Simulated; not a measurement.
Structures of HBr: which is lowest?

Plane-wave DFT with scalar-relativistic PAW potentials, cutoff 420 eV, Γ-centred meshes chosen by cell and gap, Gaussian smearing with energies taken to zero width. Every cell was relaxed (cell and atoms) in a run of its own, within the symmetry of its start. Functional: PBEsol.

Relaxed structures (starts from databases or built by putting these elements on another compound's sites):
A. Cmc2_1, 4 atoms in the computed cell, a = 6.596 Å, b = 5.309 Å, c = 5.196 Å; sites (symmetry × multiplicity) H m.. × 4, Br m.. × 4; start: database
B. I4/mmm, 2 atoms in the computed cell, a = 5.446 Å, c = 3.342 Å; sites (symmetry × multiplicity) H 4/mmm × 2, Br 4/mmm × 2; start: database

Q: Rank them by energy. Could pressure change the order?

A:
| structure | group | E − E(lowest) (meV/atom) | V (Å³/atom) | gap on mesh (eV) |
| --- | --- | --- | --- | --- |
| A | Cmc2_1 | 0.0 | 22.74 | 4.78 |
| B | I4/mmm | 290 | 24.78 | 1.44 |

A is lowest, 290 meV/atom under B. The lowest is also the densest of these, so pressure wouldn't bring one of the others in at first order. Other structures may lie lower than all of these, and vibrations aren't counted.

Each cell of HBr holds layers, chains or molecules, and where no dispersion correction was added their binding is poorly described.

Cost: of two timed runs behind this (PBEsol cell relaxation; inputs of 2 to 4 atoms), the shorter needed 7.9 s of wall time and the longer 35 s, on 1 to 2 threads of AMD EPYC 9R45 (Zen 5) or Arm Neoverse V1. Launch command of the longer: `dft run input.yaml --threads 1 --pin off --max-ram 2560MiB --backend cpu --events-out ev --progress --plain --runs-dir out`. The hosts were shared, and the program was a development build.
